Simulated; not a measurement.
Write the native input for the program that does the following.

```yaml
Task: band structure
Functional: r2SCAN
Potentials_or_basis: built-in PAW
Cutoff: "500 eV (not typed: the program's choice for these potentials)"
k_mesh: 8 × 8 × 8
Occupations: fermi-dirac, width 0.05 eV
Spin: spin-orbit coupling, no magnetisation
Path: "[[\"G\", \"L\", \"B1\"], [\"B\", \"Z\", \"G\", \"X\"], [\"Q\", \"F\", \"P1\", \"Z\"], [\"L\", \"P\"]]"
Points_for_each_segment_of_the_path: 14
```

The system is PdPt.

```
Pt Pd
1.0
     1.38340    0.79871    4.56037
    -1.38340    0.79871    4.56037
     0.00000   -1.59741    4.56037
Pt Pd
1 1
Direct
  0.50000 0.50000 0.50000
  0.00000 0.00000 0.00000
```

The cell comes from a database or a generator and needn't be the stable form of this composition.

One way to write it, as run:

input.yaml

```yaml
crystal:
  lattice:
    - [1.3834012978, 0.7987071117, 4.5603668681]
    - [-1.3834012978, 0.7987071117, 4.5603668681]
    - [0.0, -1.5974142234, 4.5603668681]
  atoms:
    - { symbol: Pt, position: [0.5, 0.5, 0.5] }
    - { symbol: Pd, position: [0.0, 0.0, 0.0] }
hamiltonian:
  xc: r2scan
  pseudopotentials: { kind: paw_fr }
magnetization:
  noncollinear: true
  spin_orbit: true
kpoints:
  mp_grid: { grid: [8, 8, 8] }
  band_path:
    path:
      - [[0.0, 0.0, 0.0], [0.5, 0.0, 0.0], [0.5, 0.1871162414, -0.1871162414]]
      - [[0.8128837586, 0.5, 0.1871162414], [0.5, 0.5, 0.5], [0.0, 0.0, 0.0], [0.3435581207, 0.0, -0.3435581207]]
      - [[0.6564418793, 0.3435581207, 0.0], [0.5, 0.5, 0.0], [0.6564418793, 0.6564418793, 0.1871162414], [0.5, 0.5, 0.5]]
      - [[0.5, 0.0, 0.0], [0.8128837586, 0.3435581207, 0.3435581207]]
    npoints: 14
scf:
  occupations: { method: fermi_dirac, width: 0.05 }
  n_extra_bands: 6
output:
  forces: true
  stress: true
  eigenvalues: true
  fatbands: true
```

Potentials or basis: built-in PAW.

The run is started by

```bash
$ dft run input.yaml --threads 2 --pin off --max-ram 5632MiB --backend cpu --events-out ev --progress --plain --runs-dir out
```

It gave:

* Pressure: -0.3 GPa
* Band gap on the k mesh: none (metal or under the smearing width)

Caveat: the PAW data sets come from PBE, with cores solved anew for the run's functional, which leaves a small shift of forces and pressure.

Run time: 47 s on 2 threads of Arm Neoverse V1, on a shared host, peak memory 0.61 GiB.
